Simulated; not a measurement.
MgRh, DFT, LDA, PAW with the program's default frozen-core files, scalar-relativistic, run on 1 thread of Intel(R) Xeon(R) Platinum 8488C (Sapphire Rapids) on a shared host.

The cell comes from COD entry 1539836, which wasn't checked; take it as a given geometry. The listed cell was then made from it by scaling, straining or moving an atom.

Command: `dft run input.yaml --threads 1 --pin off --max-ram 3072MiB --backend cpu --events-out ev --progress --plain --runs-dir out`

```yaml
crystal:
  lattice:
    - [3.068208, 0.0, 0.0]
    - [0.0, 3.068208, 0.0]
    - [0.0, 0.0, 3.0992]
  atoms:
    - { symbol: Mg, position: [0.0, 0.0, 0.0] }
    - { symbol: Rh, position: [0.5, 0.5, 0.5] }
kpoints:
  mp_grid: { grid: [13, 13, 13] }
scf:
  occupations: { method: fermi_dirac, width: 0.05 }
hamiltonian:
  xc: lda
  pseudopotentials: { kind: paw }
output:
  forces: true
  stress: true
  eigenvalues: true
  efg: { contact_densities: true }
  write_density: true
  write_potential: true
  elf: true
  volumetric_format: npy
```

Q: How large is the problem that the program sets up?

A: 196 irreducible k-points, 587 plane waves at Γ, 18 bands.

Q: Estimate the wall time and the peak memory.

A: 5.5 s of wall time for 6 SCF iterations, with a peak of 0.45 GiB. Times on shared machines scatter by tens of per cent.

Q: And the same cell and mesh by all-electron PAW (datasets made for this crystal), asked for forces, stress, eigenvalues, efg, on the same hardware?

A: 19 s, peak memory 0.64 GiB.
